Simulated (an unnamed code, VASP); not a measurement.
## Two plane-wave programs on NbH2

File INCAR:

```
SYSTEM = NbH2
PREC = Accurate
ENCUT = 520
EDIFF = 1E-6
ISMEAR = 0
SIGMA = 0.1
LREAL = .False.
LASPH = .True.
NELM = 100
ALGO = Fast
ISIF = 2
LWAVE = .False.
LCHARG = .True.
GGA = PE
LELF = .True.
LVHAR = .True.
NBANDS = 14
```

The input KPOINTS:

```
Automatic mesh
0
Gamma
  6 6 6
  0 0 0
```

File POSCAR:

```
NbH2
1.0
    0.0000000000      2.2815000000      2.2815000000
    2.2815000000      0.0000000000      2.2815000000
    2.2815000000      2.2815000000      0.0000000000
Nb H
1 2
Direct
    0.0000000000      0.0000000000      0.0000000000
    0.2500000000      0.2500000000      0.2500000000
    0.7500000000      0.7500000000      0.7500000000
```

Input for the unnamed code:

```yaml
crystal:
  lattice:
    - [0.0, 2.2815, 2.2815]
    - [2.2815, 0.0, 2.2815]
    - [2.2815, 2.2815, 0.0]
  atoms:
    - { symbol: Nb, position: [0.0, 0.0, 0.0] }
    - { symbol: H, position: [0.25, 0.25, 0.25] }
    - { symbol: H, position: [0.75, 0.75, 0.75] }
basis:
  ecutwfc: 420
kpoints:
  mp_grid: { grid: [6, 6, 6] }
hamiltonian:
  xc: pbe
scf:
  occupations: { method: gaussian, width: 0.1 }
output:
  forces: true
  stress: true
  eigenvalues: true
```

Alike in both runs: task single point; functional PBE; k mesh 6 × 6 × 6; occupations gaussian, width 0.1 eV; no spin polarisation.

```csv
,VASP,unnamed code
version,VASP 6.6.1,unnamed code
potentials or method,"VASP PAW PBE potentials, release 64 (Nb_sv, H)","scalar-relativistic, plane waves, PAW"
plane-wave cutoff (eV),520,420
valence electrons in the cell,15,15
```

VASP gave:

- gap on the k mesh at the Fermi level (eV): none
- pressure (GPa): -1.1

**Question.** Estimate the unnamed code's values.

**Answer.** gap on the k mesh at the Fermi level (eV): none; pressure (GPa): -0.6.

A gap of «none» marks a metal or a gap that the smearing closes.

Caveats: the k mesh is coarse (spacing up to 0.40 Å⁻¹), so the values aren't converged.

Run times:

- unnamed code: 2.1 s of wall time on 1 thread (processor not recorded), started by `dft run input.yaml --threads 1 --pin off --max-ram 1331MiB --backend cpu --events-out ev --progress --plain --runs-dir out`.

Each time is that of a single run on a host shared with other jobs, which can slow it. A run may also have computed things that aren't shown. The unnamed code was a development build. These times show the scale of the cost.
